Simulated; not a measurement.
## RbGaO₂: where the heat goes in a short trajectory

Level of theory: DFT PBE, scalar-relativistic, plane waves, PAW. Settings: plane waves to 420 eV, k-mesh 2×2×1 (shifted by 0.5, 0.5, 0.0 steps), Fermi–Dirac smearing 0.22 eV. The mesh is coarse. No spin polarisation.

16 atoms start on the lattice sites below (V = 321.3 Å³, 1.10 times the source cell's; static pressure -4.17 GPa, largest force component 0.00 eV/Å) with velocities drawn for 2600 K; constant energy, at which the real crystal may have melted, fixed cell, 70 steps of 2 fs.

```
CELL_PARAMETERS angstrom
-4.31480 0.00000 4.31480
-4.31480 0.00000 -4.31480
0.00000 -8.62960 0.00000
ATOMIC_POSITIONS crystal
Rb 0.50000 0.50000 0.50000
Rb 0.00000 0.00000 0.00000
Rb 0.50000 0.00000 0.25000
Rb 0.00000 0.50000 0.75000
Ga 0.50000 0.00000 0.75000
Ga 0.00000 0.50000 0.25000
Ga 0.50000 0.50000 0.00000
Ga 0.00000 0.00000 0.50000
O 0.50000 0.25000 0.87500
O 0.00000 0.75000 0.37500
O 0.25000 0.50000 0.12500
O 0.75000 0.00000 0.62500
O 0.50000 0.75000 0.87500
O 0.00000 0.25000 0.37500
O 0.75000 0.50000 0.12500
O 0.25000 0.00000 0.62500
```

| t (fs) | T (K) | kinetic energy (meV/atom) | potential energy over the first frame (meV/atom) | P with the kinetic part (GPa) |
| --- | --- | --- | --- | --- |
| 0.0 | 2600 | 315.1 | 0.0 | -2.38 |
| 10.0 | 2178 | 263.9 | 51.7 | -1.94 |
| 20.0 | 1844 | 223.5 | 91.8 | -3.02 |
| 30.0 | 1325 | 160.6 | 155.0 | -3.44 |
| 40.0 | 1010 | 122.4 | 193.2 | -2.78 |
| 50.0 | 1225 | 148.5 | 166.9 | -2.77 |
| 60.0 | 1372 | 166.2 | 149.3 | -2.30 |
| 70.0 | 1619 | 196.2 | 119.2 | -1.95 |
| 80.0 | 1752 | 212.3 | 103.0 | -2.20 |
| 90.0 | 1413 | 171.2 | 144.2 | -2.54 |
| 100.0 | 1149 | 139.3 | 176.2 | -3.48 |
| 110.0 | 1020 | 123.6 | 192.0 | -3.90 |
| 120.0 | 1299 | 157.4 | 158.1 | -4.15 |
| 130.0 | 1612 | 195.3 | 119.9 | -4.14 |
| 140.0 | 1356 | 164.3 | 151.2 | -3.13 |

T counts 3N − 3 degrees of freedom. Means over every step of the second half, not only the rows shown: T = 1402 K, kinetic energy 169.9 meV/atom, potential energy 145.5 meV/atom, P = -3.27 GPa.

Problem. Does the potential energy follow equipartition for harmonic vibrations?

Solution. In a harmonic crystal each vibration holds as much potential as kinetic energy on average, here 169.9 meV/atom. The run has 145.5, a ratio of 0.86. That is near one, as for a crystal vibrating about its sites. At constant energy a start from the lattice sites hands about half of the kinetic energy to the potential, so T should settle near 1300 K. So short a run gives a rough mean. Electronic entropy is part of the potential energy at this smearing.

Problem. Split the rise of pressure into the kinetic part and the rest. Can a thermal Grüneisen parameter be estimated?

Solution. The program counts the kinetic part as N k_B T/V = 0.96 GPa. The pressure lies 0.89 GPa over the static one in all, so the forces add -0.07 GPa. For a harmonic mode with ω ∝ V^(−γ) and an amplitude that scales with the cell, the forces add (2γ − 2/3)U/V, which needs no equipartition; when U equals the kinetic energy K, this and the kinetic part 2K/(3V) sum to the Mie–Grüneisen γE_th/V. With U = N × 145.5 meV, γ = 1/3 + V ΔP_forces/(2U) = 0.30, for harmonic vibrations a mean over the modes weighted by their potential energy, for uniform scaling of the cell (in a layered or otherwise anisotropic crystal this differs from γ under hydrostatic pressure). Most solids fall between 1 and 3, and tetrahedral, framework and layered ones often lower; anharmonic motion and pressure swings in a cell of 16 atoms make this value uncertain by tenths or more. The mean pressure differs by 1.3 GPa between the two halves of this window, worth 0.6 in γ, so slow motion isn't averaged out and the value is a rough guess.

Wall time of the runs with 16 atoms in the input: PBE single point, 2.3 s; PBE dynamics run, 2.4 min. They ran on 4 threads (processor not recorded). Launch command: `dft run input.yaml --threads 4 --pin off --max-ram 5120MiB --backend cpu --events-out ev --progress --plain --runs-dir out`. The times give a sense of scale, and aren't a controlled comparison. The program was a development build.
